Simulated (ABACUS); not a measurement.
# NaFeO2 (R-3m) in ABACUS: equation of state

How stiff is NaFeO2 in PBEsol, and what volume does it want? The cell is scaled to several volumes.

Everything below comes from runs of ABACUS 3.10.1. Logs are shortened: lines on timing, memory, paths and dates and some standing lists are left out, and cuts for length are marked.

## Step 1: The crystal as given

The structure is trigonal, space group R-3m (No. 166). The conventional cell has a = 3.018 Å, b = 3.018 Å, c = 16.011 Å, α = 90.00°, β = 90.00°, γ = 120.00°. Around Fe (site symmetry -3m) lie 6 O at 2.06 Å. Around Na (site symmetry -3m) lie 6 O at 2.35 Å. Around O (site symmetry 3m) lie 3 Fe at 2.06 Å and 3 Na at 2.35 Å.

The cell is a database's computed one.

## Step 2: Equation of state, PBEsol, collinear spin, ferromagnetic start, 9.89 Å³/atom (volume scaled by 0.94)

Input file INPUT:

```
INPUT_PARAMETERS
suffix              NaFeO2
calculation         scf
basis_type          pw
pseudo_dir          ./
symmetry            1
dft_functional      pbesol
ecutwfc             90
pseudo_rcut         7
nspin               2
nbands              25
ks_solver           dav
smearing_method     fd
smearing_sigma      0.00367493
scf_thr             1e-08
scf_nmax            100
mixing_type         broyden
mixing_beta         0.4
cal_force           1
cal_stress          1
kpar                4
```

Input file STRU:

```
ATOMIC_SPECIES
Fe 55.8450 Fe.upf
Na 22.9898 Na.upf
O 15.9990 O.upf

LATTICE_CONSTANT
1.8897261246

LATTICE_VECTORS
1.4781983715 0.8534382277 5.2281046622
-1.4781983715 0.8534382277 5.2281046622
0.0000000000 -1.7068764554 5.2281046622

ATOMIC_POSITIONS
Direct

Fe
0.0
1
0.5000000000 0.5000000000 0.5000000000 1 1 1 mag 3

Na
0.0
1
0.0000000000 0.0000000000 0.0000000000 1 1 1 mag 0

O
0.0
2
0.2348611600 0.2348611600 0.2348611600 1 1 1 mag 0
0.7651388400 0.7651388400 0.7651388400 1 1 1 mag 0
```

Input file KPT:

```
K_POINTS
0
Gamma
10 10 10 0 0 0
```

Potentials or basis: PseudoDojo NC SR 0.4.1 PBEsol standard, plane waves.

Command:

```console
OMP_NUM_THREADS=1 mpirun -np 4 abacus > log
```

running log:

```text
ABACUS v3.10.1

               Atomic-orbital Based Ab-initio Computation at UStc

 ------------------------------------------------------------------------------------

 READING GENERAL INFORMATION
                           global_out_dir = OUT.NaFeO2/
                           global_in_card = INPUT
                               pseudo_dir = ./
                              orbital_dir =
                                    DSIZE = 4
                                    GSIZE = 1

 READING UNITCELL INFORMATION
                                    ntype = 3
                  lattice constant (Bohr) = 1.88973
              lattice constant (Angstrom) = 1

 READING ATOM TYPE 1
                               atom label = Fe
                      L=0, number of zeta = 1
                      L=1, number of zeta = 1
                      L=2, number of zeta = 1
             number of atom for this type = 1
               magnetization of element 1 = 3

 READING ATOM TYPE 2
                               atom label = Na
                      L=0, number of zeta = 1
                      L=1, number of zeta = 1
                      L=2, number of zeta = 1
             number of atom for this type = 1
               magnetization of element 2 = 0

 READING ATOM TYPE 3
                               atom label = O
                      L=0, number of zeta = 1
                      L=1, number of zeta = 1
                      L=2, number of zeta = 1
             number of atom for this type = 2
               magnetization of element 3 = 0

                        TOTAL ATOM NUMBER = 4
DIRECT COORDINATES
    atom                   x                   y                   z     mag                  vx                  vy                  vz
taud_Fe1            0.5000000000        0.5000000000        0.5000000000  3.0000        0.0000000000        0.0000000000        0.0000000000
taud_Na1            0.0000000000        0.0000000000        0.0000000000  0.0000        0.0000000000        0.0000000000        0.0000000000
taud_O1            0.2348611600        0.2348611600        0.2348611600  0.0000        0.0000000000        0.0000000000        0.0000000000
taud_O2            0.7651388400        0.7651388400        0.7651388400  0.0000        0.0000000000        0.0000000000        0.0000000000

                          Volume (Bohr^3) = 267.053
                             Volume (A^3) = 39.5731

 Lattice vectors: (Cartesian coordinate: in unit of a_0)
              +1.4782           +0.853438             +5.2281
              -1.4782           +0.853438             +5.2281
                   +0            -1.70688             +5.2281
 Reciprocal vectors: (Cartesian coordinate: in unit of 2 pi/a_0)
             +0.33825           +0.195288           +0.063758
             -0.33825           +0.195288           +0.063758
                   +0           -0.390577           +0.063758
 The esolver type has been set to : ksdft_pw

                PAO radial cut off (Bohr) = 7

 Read in pseudopotential file is Fe.upf
                     pseudopotential type = NC
[... 219 lines left out ...]
 projector 3 L=1
 projector 4 L=1
 projector 5 L=2
 projector 6 L=2
 Na non-local projectors:
 projector 1 L=0
 projector 2 L=0
 projector 3 L=1
 projector 4 L=1
 O non-local projectors:
 projector 1 L=0
 projector 2 L=0
 projector 3 L=1
 projector 4 L=1
 projector 5 L=2
      TOTAL NUMBER OF NONLOCAL PROJECTORS = 52

 Init Non-Local PseudoPotential table :
 Init Non-Local-Pseudopotential done.

                                     npwx = 3881

 Make real space PAO into reciprocal space.
       max mesh points in Pseudopotential = 701
     dq(describe PAO in reciprocal space) = 0.01
                                    max q = 1143

 number of pseudo atomic orbitals for Fe is 4
WARNING: norm of atomic wavefunction # 3 of atomic type Fe is 0.999977, renormalized
WARNING: norm of atomic wavefunction # 4 of atomic type Fe is 0.996725, renormalized

 number of pseudo atomic orbitals for Na is 3
WARNING: norm of atomic wavefunction # 3 of atomic type Na is 0.965363, renormalized

 number of pseudo atomic orbitals for O is 2
WARNING: norm of atomic wavefunction # 2 of atomic type O is 0.999978, renormalized

 -------------------------------------------
 SELF-CONSISTENT
 -------------------------------------------
                                 init_chg = atomic

 PW ALGORITHM --------------- ION=   1  ELEC=   1--------------------------------

          total magnetism (Bohr mag/cell) = 4.3499
       absolute magnetism (Bohr mag/cell) = 4.3499
                        nelec for spin up = 20.6749
                      nelec for spin down = 16.3251
[... 177 lines left out ...]
 Density error is 4.99455025701e-09
                          Error Threshold = 1.27429255089e-10
----------------------------------------------------------
     Energy           Rydberg                 eV
----------------------------------------------------------
 E_KohnSham     -407.7232626257      -5547.3595788599
 E_KS(sigma->0) -407.7225160893      -5547.3494217114
 E_Harris       -407.7227882034      -5547.3531240131
 E_band         -36.0204098760       -490.0828186096
 E_one_elec     -215.0507287368      -2925.9152698724
 E_Hartree      125.5437473460       1708.1103121775
 E_xc           -65.4753208537       -890.8374419888
 E_Ewald        -252.7394673084      -3438.6968648792
 E_entropy(-TS) -0.0014930728        -0.0203142971
 E_descf        0.0000000000         0.0000000000
 E_exx          0.0000000000         0.0000000000
 E_Fermi        0.7677414357         10.4456581162
----------------------------------------------------------

 charge density convergence is achieved
 final etot is -5547.3595789 eV
 EFERMI = 10.445658116 eV

 STATE ENERGY(eV) AND OCCUPATIONS    NSPIN == 2
SPIN UP :
 1/29 kpoint (Cartesian) = 0.0000 0.0000 0.0000 (3857 pws)
       1       -79.8235     0.00100000
       2       -46.0830     0.00100000
       3       -46.0830     0.00100000
       4       -46.0547     0.00100000
       5       -39.9439     0.00100000
       6       -12.1977     0.00100000
[... 152 lines left out ...]
      24        19.9805    4.55505e-86
      25        21.2559        0.00000

[... levels at 52 further k points ...]

------------------------------------------------------------------------------------------
 TOTAL-FORCE (eV/Angstrom)
------------------------------------------------------------------------------------------
                       Fe1         0.0000000000         0.0000000000         0.0000000000
                       Na1         0.0000000000         0.0000000000         0.0000000000
                        O1         0.0000000000         0.0000000000         0.3316594173
                        O2         0.0000000000         0.0000000000        -0.3316594173
------------------------------------------------------------------------------------------

----------------------------------------------------------------
 TOTAL-STRESS (KBAR)
----------------------------------------------------------------
        86.8367569676         0.0000000000        -0.0000000000
         0.0000000000        86.8367569678         0.0000000000
         0.0000000000         0.0000000000        93.2883254928
----------------------------------------------------------------
 TOTAL-PRESSURE: 88.987280 KBAR

 --------------------------------------------
 !FINAL_ETOT_IS -5547.3595788599031948 eV
 --------------------------------------------
```

stdout:

```text
ABACUS v3.10.1

               Atomic-orbital Based Ab-initio Computation at UStc

%%%%%%%%%%%%%%%%%%%%%%%%%%%%%%%%%%%%%%%%%%%%%%%%%%%%%%%%%%%%%%%%%%%%%%%%%%%%%%%%%%%%%%%%%%%%%%%%%%%%%%%%%
 Warning: the number of valence electrons in pseudopotential > 8 for Fe: [Ar] 3d6 4s2
[... 40 lines left out ...]
 TOTAL-STRESS (KBAR)
----------------------------------------------------------------
        86.8367569676         0.0000000000        -0.0000000000
         0.0000000000        86.8367569678         0.0000000000
         0.0000000000         0.0000000000        93.2883254928
----------------------------------------------------------------
 TOTAL-PRESSURE: 88.987280 KBAR
```

Run time: 2.5 min. Hardware: 4 MPI ranks of Intel Xeon 6975P-C (Granite Rapids), shared host; peak memory 1 GiB.

What came out:

```yaml
Free_energy: -5547.3596 eV
Pressure: 8.9 GPa
Largest_force: 0.332 eV/Å
Band_gap_on_the_k_mesh: none (metal or under the smearing width)
Net_moment: 4.72 μB per cell
Absolute_moment: 4.73 μB per cell
```

Caveat: a cell with one magnetic atom can't hold antiferromagnetic order, which such compounds often take; semilocal functionals often make such compounds metallic where correlation or magnetic order opens a gap, which also shifts bond lengths.

(Part 1 of 2 ends here.)
